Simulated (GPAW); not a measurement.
YSi2 in GPAW: convergence with k mesh

The system is YSi2.

```
Y Si
1.0
     3.85000    0.00000    0.00000
    -1.92500    3.33420    0.00000
     0.00000    0.00000    4.14000
Y Si
1 2
Direct
  0.00000 0.00000 0.00000
  0.66667 0.33333 0.50000
  0.33333 0.66667 0.50000
```

```yaml
Program: GPAW 26.7.0
Task: convergence study
Functional: PBE
Potentials_or_basis: GPAW PAW data sets (gpaw-data 1.2.1)
Cutoff: 600 eV
Basis: pw
k_mesh: 2 × 2 × 2
Occupations: fermi-dirac, width 0.05 eV
Spin: no spin polarisation
```

These are the settings of the first run; the series varies k mesh, with any setting tied to it.

Hardware: 1 thread of Arm Neoverse V1 (shared host).

| k mesh | energy less the tightest run, at zero smearing (meV/atom) | pressure (GPa) | SCF cycles | CPU time (s) | peak memory (GiB) |
| --- | --- | --- | --- | --- | --- |
| 2 × 2 × 2 | 80.42 | 12.95 | 9 | 5 | 0.15 |
| 3 × 3 × 2 | -35.37 | 13.42 | 9 | 5.9 | 0.15 |
| 4 × 4 × 3 | -38.34 | 11.03 | 9 | 7 | 0.15 |
| 4 × 4 × 4 | -27.31 | 11.63 | 9 | 9.4 | 0.15 |
| 5 × 5 × 4 | -21.93 | 11.30 | 9 | 11 | 0.15 |
| 6 × 6 × 5 | -10.81 | 10.95 | 9 | 15 | 0.16 |
| 7 × 7 × 6 | -1.99 | 10.73 | 9 | 22 | 0.17 |
| 9 × 9 × 7 | 2.48 | 10.63 | 9 | 31 | 0.19 |
| 11 × 11 × 9 | 0.00 | 10.96 | 9 | 51 | 0.22 |

Not settled before the last step: the energy (to 1 meV/atom), the pressure (to 0.1 GPa). Meshes of other sizes hit other points, so gaps and Fermi surfaces needn't settle smoothly. The tightest run that finished is the yardstick and may itself not be fully converged.
